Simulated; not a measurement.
Input and command of a calculation (plane waves; scalar-relativistic PAW potentials unless the input names others):

```yaml
crystal:
  lattice:
    - [3.8814025466, 0.0, 0.0]
    - [-1.9407012733, 3.3613932076, 0.0]
    - [0.0, 0.0, 6.3957888634]
  atoms:
    - { symbol: Ga, position: [0.3333333333, 0.6666666667, 0.9999720054] }
    - { symbol: Ga, position: [0.6666666667, 0.3333333333, 0.4999720054] }
    - { symbol: P, position: [0.3333333333, 0.6666666667, 0.3740279946] }
    - { symbol: P, position: [0.6666666667, 0.3333333333, 0.8740279946] }
basis:
  ecutwfc: 420
kpoints:
  mp_grid: { grid: [12, 12, 4] }
hamiltonian:
  xc: pbe
scf:
  max_iter: 80
output:
  forces: true
  eigenvalues: true
  stress: true
```

```bash
dft run input.yaml --threads 2 --pin off --max-ram 5120MiB --backend cpu --events-out ev --progress --plain --runs-dir out
```

**Question.** What will the program do with this input?

**Answer.** The program refuses it, because of no occupation method (scf.occupations: {"method": "gaussian", "width": 0.02} → not typed). With the sound run's settings it is accepted.

Abridged log:
```
Error: YAML parse error: `scf.occupations.method` is required: fixed only where the cell keeps a band gap throughout the run, explicit beside scf.occupations.values (under evaluate: without them), else a smearing such as fermi_dirac (scf.occupations.width is optional; its entry in the input reference gives the default)
```